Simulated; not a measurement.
# Two inputs for Cs4TlSbCl12

This input was run with an electronic-structure code:

```yaml
crystal:
  lattice:
    - [-5.27595253, 5.27595253, 10.50620943]
    - [5.27595253, -5.27595253, 10.50620943]
    - [5.27595253, 5.27595253, -10.50620943]
  atoms:
    - { symbol: Cs, position: [0.875, 0.9015748, 0.5265748] }
    - { symbol: Cs, position: [0.6515748, 0.125, 0.0265748] }
    - { symbol: Cs, position: [0.375, 0.9015748, 0.0265748] }
    - { symbol: Cs, position: [0.875, 0.3484252, 0.9734252] }
    - { symbol: Cs, position: [0.6515748, 0.625, 0.5265748] }
    - { symbol: Cs, position: [0.0984252, 0.125, 0.4734252] }
    - { symbol: Cs, position: [0.375, 0.3484252, 0.4734252] }
    - { symbol: Cs, position: [0.0984252, 0.625, 0.9734252] }
    - { symbol: Tl, position: [0.0, 0.0, 0.0] }
    - { symbol: Tl, position: [0.75, 0.25, 0.5] }
    - { symbol: Sb, position: [0.25, 0.75, 0.5] }
    - { symbol: Sb, position: [0.5, 0.5, 0.0] }
    - { symbol: Cl, position: [0.00206296, 0.25409247, 0.74797049] }
    - { symbol: Cl, position: [0.72797694, 0.50099033, 0.22698661] }
    - { symbol: Cl, position: [0.02202306, 0.74900967, 0.27301339] }
    - { symbol: Cl, position: [0.49900967, 0.72599628, 0.22698661] }
    - { symbol: Cl, position: [0.49900967, 0.27202306, 0.77301339] }
    - { symbol: Cl, position: [0.62571483, 0.12571483, 0.5] }
    - { symbol: Cl, position: [0.74793704, 0.99590753, 0.75202951] }
    - { symbol: Cl, position: [0.74590753, 0.99793704, 0.25202951] }
    - { symbol: Cl, position: [0.1361243, 0.6361243, 0.5] }
    - { symbol: Cl, position: [0.87571483, 0.87571483, 0.0] }
    - { symbol: Cl, position: [0.25099033, 0.97797694, 0.72698661] }
    - { symbol: Cl, position: [0.87428517, 0.37428517, 0.5] }
    - { symbol: Cl, position: [0.50612198, 0.25409247, 0.25202951] }
    - { symbol: Cl, position: [0.25099033, 0.52400372, 0.27301339] }
    - { symbol: Cl, position: [0.27400372, 0.50099033, 0.77301339] }
    - { symbol: Cl, position: [0.00409247, 0.25206296, 0.24797049] }
    - { symbol: Cl, position: [0.24387802, 0.99590753, 0.24797049] }
    - { symbol: Cl, position: [0.6138757, 0.6138757, 0.0] }
    - { symbol: Cl, position: [0.12428517, 0.12428517, 0.0] }
    - { symbol: Cl, position: [0.3638757, 0.8638757, 0.5] }
    - { symbol: Cl, position: [0.00409247, 0.75612198, 0.75202951] }
    - { symbol: Cl, position: [0.47599628, 0.74900967, 0.72698661] }
    - { symbol: Cl, position: [0.3861243, 0.3861243, 0.0] }
    - { symbol: Cl, position: [0.74590753, 0.49387802, 0.74797049] }
kpoints:
  mp_grid: { grid: [4, 4, 4] }
scf:
  occupations: { method: fermi_dirac, width: 0.02 }
  initial_density: { chi_scale: 0.0 }
hamiltonian:
  xc: pbe
  pseudopotentials: { kind: paw }
output:
  forces: true
  stress: true
  populations: true
  efg:
    quadrupole_moments_barn: { Cs: -0.00343, Sb: -0.543, Cl: -0.08112 }
    contact_densities: true
```

```sh
dft run input.yaml --threads 1 --pin off --max-ram 3072MiB --backend cpu --events-out ev --progress --plain --runs-dir out
```

It converged. Of its output the block on the nuclei alone is shown, without the SCF iterations, energies, forces and stress (one atom of each set):

```
--- PAW observables at the nuclei: V_zz in 10²¹ V/m², potentials from the cell's mean, atoms counted from 1 ---
  atom   1  Cs V_zz =    -3.031765   η = 0.0835   by run symmetry: allowed   C_q = +0.2514 MHz
            electrostatic potential = -9372.566580 V   contact ρ = 1900600.976900 e/Å³
  atom   9  Tl V_zz =    -0.630640   η = 0.0000   by run symmetry: allowed
            electrostatic potential = -17126.304927 V   contact ρ = 15282887.560532 e/Å³
  atom  11  Sb V_zz =    -0.271043   η = 0.0000   by run symmetry: allowed   C_q = +3.5587 MHz
            electrostatic potential = -8400.322180 V   contact ρ = 1350000.305795 e/Å³
  atom  13  Cl V_zz =   +12.637329   η = 0.0161   by run symmetry: allowed   C_q = -24.7878 MHz
            electrostatic potential = -1774.906004 V   contact ρ = 24095.923035 e/Å³
  atom  14  Cl V_zz =   +24.208871   η = 0.0022   by run symmetry: allowed   C_q = -47.4850 MHz
            electrostatic potential = -1773.310724 V   contact ρ = 24097.601022 e/Å³
  atom  18  Cl V_zz =   +12.480326   η = 0.0375   by run symmetry: allowed   C_q = -24.4798 MHz
            electrostatic potential = -1774.880500 V   contact ρ = 24095.933804 e/Å³
  atom  21  Cl V_zz =   +24.468520   η = 0.0008   by run symmetry: allowed   C_q = -47.9943 MHz
            electrostatic potential = -1773.323170 V   contact ρ = 24097.624357 e/Å³
```

Problem. Can these gradients be trusted, and how do they compare with a run on standard settings?

Solution. They agree with the standard run. Against the standard input the change is `scf.initial_density.chi_scale`: not typed → 0.0. A site carries the number of its first atom; V_zz in 10²¹ V/m².

```
site  atom  V_zz standard  η standard  V_zz here  η here
  Cs     1          -3.03        0.08      -3.03    0.08
  Tl     9          -0.63        0.00      -0.63    0.00
  Sb    11          -0.27        0.00      -0.27    0.00
Cl13    13          12.64        0.02      12.64    0.02
Cl14    14           24.2        0.00       24.2    0.00
Cl18    18          12.48        0.04      12.48    0.04
Cl21    21           24.5        0.00       24.5    0.00
```

All printed values agree. Mixing, solver and start steer the path to self-consistency, not the state that is reached here. SCF iterations: 8 and 10.

On the reference run: The largest force is 0.3 eV/Å, so the atoms aren't at the calculated equilibrium and relaxing them would move these values. Spin–orbit coupling is left out, which by the program's warning shifts gradients at and beside heavy atoms such as Tl by some per cent, and by up to a factor of two. With these PAW files V_zz is typically within 2 to 3 % of all-electron values, but misses above 10 % occur on Sb.

Of two timed runs behind this (inputs of 36 atoms), the shorter needed 9.9 min of wall time and the longer 11 min, on one thread of Intel Xeon at 2.5 GHz (Skylake/Cascade Lake). The hosts were shared, so the times are rough. The program was a development build.
